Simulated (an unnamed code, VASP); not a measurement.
## CdO (Monteponite) in VASP and in the unnamed code

```
CELL_PARAMETERS angstrom
0.00000 2.34950 2.34950
2.34950 0.00000 2.34950
2.34950 2.34950 0.00000
ATOMIC_POSITIONS crystal
Cd 0.00000 0.00000 0.00000
O 0.50000 0.50000 0.50000
```

Alike in both runs: task single point; functional PBE0; k mesh 4 × 4 × 4; occupations fermi-dirac, width 0.05 eV; spin-orbit coupling, no magnetisation.

|  | VASP | unnamed code |
| --- | --- | --- |
| version | VASP 6.6.1 | unnamed code |
| potentials or method | VASP PAW PBE potentials, release 64 (Cd, O) | unnamed-code PAW |
| plane-wave cutoff (eV) | 520 | 420 |
| valence electrons in the cell | 18 | 26 |

The unnamed code gave:

| Item | Value |
| --- | --- |
| gap on the k mesh at the Fermi level (eV) | 1.62 |
| least direct gap on the mesh (eV) | 3.00 |
| pressure (GPa) | 0.5 |

Question: Which values does VASP return?

Answer: gap on the k mesh at the Fermi level (eV): 1.65; least direct gap on the mesh (eV): 2.99; pressure (GPa): 1.9.

The two sets of potentials don't hold the same shells in valence.

Caveats: the k mesh is coarse (spacing up to 0.58 Å⁻¹), so the values aren't converged, least of all with exact exchange; the PAW data sets were made with another functional, which shifts forces and pressure a little (VASP); the pressure holds a Pulay correction of +0.6 GPa for the finite cutoff (unnamed code); the PAW data sets come from PBE, with cores solved anew for the run's functional, which leaves a small shift of forces and pressure (unnamed code); the thresholds are loose for stress (unnamed code).

How long it took:

- unnamed code: 25 s of wall time on 2 threads of an Arm Neoverse V1, started by `dft run input.yaml --threads 2 --pin off --max-ram 5632MiB --backend cpu --events-out ev --progress --plain --runs-dir out`.

Each time is that of a single run on a host shared with other jobs, which can slow it. A time includes anything else that the run computed. The unnamed code was a development build. These times show the scale of the cost.
